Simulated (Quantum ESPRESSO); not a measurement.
YSi2:

```
Y Si
1.0
     3.85000    0.00000    0.00000
    -1.92500    3.33420    0.00000
     0.00000    0.00000    4.14000
Y Si
1 2
Direct
  0.00000 0.00000 0.00000
  0.66667 0.33333 0.50000
  0.33333 0.66667 0.50000
```

```yaml
Program: Quantum ESPRESSO 7.5
Task: single point
Functional: PBE
Potentials_or_basis: SSSP 1.3 efficiency PBE
Cutoff: 748 eV
Density_cutoff: 5987 eV
k_mesh: 8 × 8 × 7
Occupations: fermi-dirac, width 0.05 eV
Spin: no spin polarisation
```

On this cell: pressure 10.7 GPa; largest force under 0.003 eV/Å; band gap on the k mesh none (metal or under the smearing width).

The same run follows on a disturbed copy (atoms moved at random, drawn with an rms of 0.05 Å):

```
Y Si
1.0
     3.85000    0.00000    0.00000
    -1.92500    3.33420    0.00000
     0.00000    0.00000    4.14000
Y Si
1 2
Cartesian
  -0.0058 0.0028 0.0292
  1.9402 1.0937 2.0626
  0.0334 2.1954 2.0662
```

Problem. What changes?

Solution. The energy (extrapolated to zero smearing) moves by +4.4 meV/atom; pressure 10.8 GPa; largest force 0.474 eV/Å; band gap on the k mesh none (metal or under the smearing width).

Forces on the atoms (eV/Å):
```
Y    0.132 -0.113 -0.347
Si   0.246 -0.112  0.171
Si  -0.378  0.225  0.176
```

Stress tensor (GPa, compression positive):
```
16.38 -0.90 -0.08
-0.90 15.43  0.07
-0.08  0.07  0.50
```

Timing: of two timed runs behind this (PBE single point; inputs of 3 atoms), the shorter needed 40 s of wall time and the longer 2.7 min, on one thread of Arm Neoverse V1. Launch command: `OMP_NUM_THREADS=1 pw.x -in pw.in > pw.out`. The hosts were shared with other jobs.
